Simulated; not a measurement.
Computed with an electronic-structure code, DFT PBEsol, scalar-relativistic, plane waves, PAW.

Cutoff 420 eV; k points 18×18×8 on the computed 3-atom cell (Γ-centred); Gaussian smearing, width 0.10 eV; no spin polarisation.

Structure with the computed forces (eV/Å) in the last three columns:

```xyz
3
Lattice="2.9924 0.0000 0.0000 -1.4962 2.5915 0.0000 0.0000 0.0000 6.0581" Properties=species:S:1:pos:R:3:forces:R:3 pbc="T T T" pressure_GPa=-5.35
Ag    1.4962    0.8638    1.7167    0.0000    0.0000    1.1330
Ag    0.0000    1.7277    4.3414    0.0000    0.0000   -1.1330
F     0.0000    0.0000    0.0000    0.0000    0.0000    0.0000
```

Stress tensor (GPa, compression positive):

```
-4.50  0.00  0.00
 0.00 -4.50  0.00
 0.00  0.00 -7.07
```

Spin polarisation was left out, and a magnetic state may lie lower.

Run time: the PBEsol single point behind this (3 atoms in its input) took 33 s (wall time) on one thread (processor not recorded). The program was a development build.
